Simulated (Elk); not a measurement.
# GaAs under changes of volume

One of the cells (22.590 Å³/atom); the others are scaled copies at fixed shape and fractional positions:

```
As Ga
1.0
     0.00000    2.82685    2.82685
     2.82685    0.00000    2.82685
     2.82685    2.82685    0.00000
As Ga
1 1
Cartesian
  4.2403 4.2403 4.2403
  0.0000 0.0000 0.0000
```

* Program: Elk 11.2.3 (patched build)
* Functional: LDA
* Potentials or basis: APW+lo converged
* rgkmax: 10
* k mesh: 8 × 8 × 8
* Occupations: fermi-dirac, width 0.05 eV
* Spin: no spin polarisation

```tsv
volume (Å³/atom)	energy over the lowest point (meV/atom)	gap on the mesh (eV)
21.234	?	?
21.686	0.85	0.59
22.138	0.00	0.43
22.590	3.33	0.28
23.041	10.36	0.13
23.493	20.56	none
23.945	33.56	none
```

Q: What does the run at 21.234 Å³/atom give?

A: Energy over the lowest point 6.33 meV/atom; gap on the mesh 0.75 eV.

Worked out: A Birch-Murnaghan fit of order 3 (a polynomial in V^(-2/3)) to the other rows has its minimum at 22.00 Å³/atom with B0 = V·E''(V) = 76 GPa and B' = 5.6. It gives 6.54 meV/atom at 21.234 Å³/atom, against the run's 6.33.

Energies are extrapolated to zero smearing.

Caveats: some core charge leaks from the spheres.

Spin-orbit coupling on As, Ga is left out.

A gap of «none» marks a metal or a gap under the smearing width.

Timing: 7 timed runs behind this (LDA equation of state; inputs of 2 atoms) needed 95 s to 1.9 min of wall time each (median 1.7 min), on 4 threads of Arm Neoverse V1. Launch command: `OMP_NUM_THREADS=4 elk`. The hosts were shared, so the times are rough.
